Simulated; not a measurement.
BaO, 4 atoms in the cell. It takes space group P6_3/mmc (No. 194, hexagonal). The conventional cell has a = 3.819 Å, b = 3.819 Å, c = 6.654 Å, α = 90.00°, β = 90.00°, γ = 120.00°. Ba (site symmetry -6m2) is surrounded by 6 O at 2.76 Å. O (site symmetry -3m) is surrounded by 6 Ba at 2.76 Å. The cell comes from a database or a generator and needn't be the stable form of this composition.

| Quantity | Value |
| --- | --- |
| Program | unnamed code |
| Task | single point |
| Functional | HSE06 form with a typed share of exact exchange |
| Potentials or basis | built-in PAW |
| Cutoff | 420 eV (not typed: the program's choice for these potentials) |
| k mesh | 4 × 4 × 2 |
| Occupations | fermi-dirac, width 0.05 eV |
| Spin | no spin polarisation |
| Screening (1/Å) | 0.2 |
| Share of exact exchange | 0.25 |

Hardware: 1 × NVIDIA H100 80GB HBM3 with 2 threads of AMD EPYC 7R13 Processor (Zen 3) (shared host).

**Question.** How long does it take, and how much memory?

**Answer.** Run time: 7.9 s on 1 × NVIDIA H100 80GB HBM3 with 2 threads of AMD EPYC 7R13 Processor (Zen 3) (shared host), peak memory 1.6 GiB. Counts: scf iterations 15, plane waves 1631, k points 8, bands 20.
